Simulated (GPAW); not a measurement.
Cu:

```xyz
1
Lattice="0.0000 1.8075 1.8075 1.8075 0.0000 1.8075 1.8075 1.8075 0.0000" Properties=species:S:1:pos:R:3 pbc="T T T"
Cu    0.0000    0.0000    0.0000
```

| Quantity | Value |
| --- | --- |
| Program | GPAW 26.7.0 |
| Task | relaxation of cell and atoms |
| Functional | PBE |
| Dispersion | D4 |
| Potentials or basis | GPAW PAW data sets (gpaw-data 1.2.1) |
| Cutoff | 600 eV |
| Basis | pw |
| k mesh | 13 × 13 × 13 |
| Occupations | fermi-dirac, width 0.05 eV |
| Spin | no spin polarisation |

At the start: pressure -4.0 GPa; volume 11.81 Å³/atom.

Task: Where does the relaxation end?

Result: Over 3 steps the energy falls by 3.5 meV/atom and the volume is 11.50 Å³/atom (-2.6 %); space group Fm-3m (No. 225, to 0.05 Å).

Step by step:
```
step  energy change (eV)  largest force (eV/Å)  pressure (GPa)  volume (Å³)
   1              0.0000                0.0000           -3.97        11.81
   2             -0.0026                0.0000           -2.14        11.66
   3             -0.0035                0.0000            0.09        11.50
```

Final structure:
```
Cu
1.0
     0.00000    1.79145    1.79145
     1.79145    0.00000    1.79145
     1.79145    1.79145    0.00000
Cu
1
Direct
  0.00000 0.00000 0.00000
```

Caveat: with this Cu data set, volumes or pressures lay over 1.5 % or 2 GPa off other programs in two to four cells of ten; the real-space grid changes only in steps as the cell moves; pairwise dispersion overbinds metals, which lowers pressure and volume.

Timing: the PBE+D4 cell relaxation behind this needed 33 s of wall time on one thread of Arm Neoverse V1. The host was shared, so the time is rough.
